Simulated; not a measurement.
## Straining TiAu

These are results of DFT r2SCAN, scalar-relativistic, plane waves, PAW, not measurements. Settings: 500 eV cutoff, 16×16×16 k-mesh, Gaussian smearing of 0.10 eV, no spin polarisation.

Reference structure (relaxed):

```yaml
crystal:
  lattice:
    - [3.24189, 0.00000, 0.00000]
    - [0.00000, 3.24189, 0.00000]
    - [0.00000, 0.00000, 3.24189]
  atoms:
    - { symbol: Ti, position: [0.50000, 0.50000, 0.50000] }
    - { symbol: Au, position: [0.00000, 0.00000, 0.00000] }
```

Deformation: biaxial strain in the a-b plane, with the length and tilt of c and the atoms relaxed, all within the symmetry that the strain leaves. Energies are extrapolated to zero smearing.

Spin–orbit coupling is left out, which can shift energies with elements as heavy as these.

| strain (%) | ΔE (meV/atom) | a (Å) | b (Å) | c (Å) |
| --- | --- | --- | --- | --- |
| -6.0 | -36.3 | 3.047 | 3.047 | 3.700 |
| -4.0 | -17.9 | 3.112 | 3.112 | 3.562 |
| -2.0 | -3.3 | 3.177 | 3.177 | 3.393 |
| +0.0 | 0.0 | 3.242 | 3.242 | 3.242 |
| +2.0 | -2.6 | 3.307 | 3.307 | 3.101 |
| +4.0 | -7.2 | 3.372 | 3.372 | 2.979 |
| +6.0 | -12.1 | 3.436 | 3.436 | 2.869 |

Q: Does one stiffness describe the whole range?

A: No: the innermost pair of points gives (1/V) d²E/dε² = -140 GPa and a cubic fit over all points -125 GPa, so terms beyond the third order count over this range.

Wall-clock times with 2 atoms in the input, where recorded: r2SCAN single point, 13 s; r2SCAN cell relaxation (6 runs), 3.6 to 5.2 min each. They ran on one thread of Arm Neoverse V1. Launch command: `dft run input.yaml --threads 1 --pin off --max-ram 2560MiB --backend cpu --events-out ev --progress --plain --runs-dir out`. The times give a sense of scale, and aren't a controlled comparison. The hosts were shared, and the program was a development build.
